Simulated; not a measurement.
# Bi2Pd (I4/mmm): other levels of theory at one geometry

The task here is to estimate one member of a computed series from the others.

Method: DFT at several levels, plane waves, PAW.

2 further runs of the same task are left out: 1 that didn't finish, 1 set aside as unsound or not needed. Runs told in other sessions of the task aren't counted.

**Starting point**

The structure is tetragonal, space group I4/mmm (No. 139). Conventional cell: a = 3.417 Å, b = 3.417 Å, c = 13.087 Å, α = 90.00°, β = 90.00°, γ = 90.00°. Bi (site symmetry 4mm) has 4 Pd at 3.00 Å and 5 Bi at 3.42 to 3.55 Å in its first shell of neighbours. Around Pd (site symmetry 4/mmm) lie 8 Bi at 3.00 Å and 4 Pd at 3.42 Å.

As a file:

```xyz
3
Lattice="-1.7085 1.7085 6.5435 1.7085 -1.7085 6.5435 1.7085 1.7085 -6.5435" Properties=species:S:1:pos:R:3 pbc="T T T"
Bi    0.0000    0.0000    4.7672
Bi    0.0000    0.0000    8.3197
Pd    0.0000    0.0000    0.0000
```

An earlier run at PBE left this cell at 25.465 Å³/atom and 0.00 GPa (14×14×14 mesh), no gap.

Levels to run: PBE+SOC; r²SCAN; PBEsol; LDA; HSE06. Hardware: 4 threads of Arm Neoverse V2, shared host.

Set-up of the first run:

Contents of input.yaml:

```yaml
crystal:
  lattice:
    - [-1.7084518834, 1.7084518834, 6.5434587284]
    - [1.7084518834, -1.7084518834, 6.5434587284]
    - [1.7084518834, 1.7084518834, -6.5434587284]
  atoms:
    - { symbol: Bi, position: [0.3642746126, 0.3642746126, 0.0] }
    - { symbol: Bi, position: [0.6357253874, 0.6357253874, 0.0] }
    - { symbol: Pd, position: [0.0, 0.0, 0.0] }
basis:
  ecutwfc: 420
  ecutrho_ratio: 4
kpoints:
  mp_grid: { grid: [14, 14, 14] }
hamiltonian:
  xc: pbe
scf:
  occupations: { method: gaussian, width: 0.05 }
output:
  forces: true
  stress: true
  eigenvalues: true
  populations: true
  dos: { projected: true, de: 0.02 }
  write_density: true
  write_potential: true
  elf: true
  volumetric_format: npy
magnetization:
  noncollinear: true
  spin_orbit: true
```

Started as:

```console
> dft run input.yaml --threads 4 --pin off --max-ram 7168MiB --backend cpu --events-out ev --progress --plain --runs-dir out
```

Among the steps run: PBE+SOC; r²SCAN; PBEsol; LDA; HSE06.

One of the session's tables, all rows but one given; the rest of the session is left out.

```
  level  pressure (GPa)
    PBE             0.0
    LDA            -6.2
 PBEsol            -4.0
PBE+SOC             0.9
 r²SCAN            -1.7
  HSE06               ?
```

Q: Estimate the row for HSE06 from the others.

As computed: pressure (GPa): -2.4. In the column «pressure (GPa)» it lies between PBEsol (-4.0) and r²SCAN (-1.7).

The pressure runs from -6.2 GPa (LDA) to 0.9 GPa (PBE+SOC); a negative pressure means that level wants a smaller cell, a positive one a larger cell. Total energies of different levels have different zeros and can't be compared.

Caveats from the session: Warnings in the runs' records: stress exchange threshold loose, stress scf threshold loose, filled band counts differ across k points.

Wall times with 3 atoms in the input: LDA single point, 7.6 s; PBEsol single point, 7.6 s; r2SCAN single point, 28 s; PBE single point, 44 s; PBE single point with spin-orbit coupling, 89 s; HSE06 single point, 2.3 min. They ran on 4 threads of Arm Neoverse V2. The times give a sense of scale, and aren't a controlled comparison. The machines were shared with other jobs. The program was a development build.
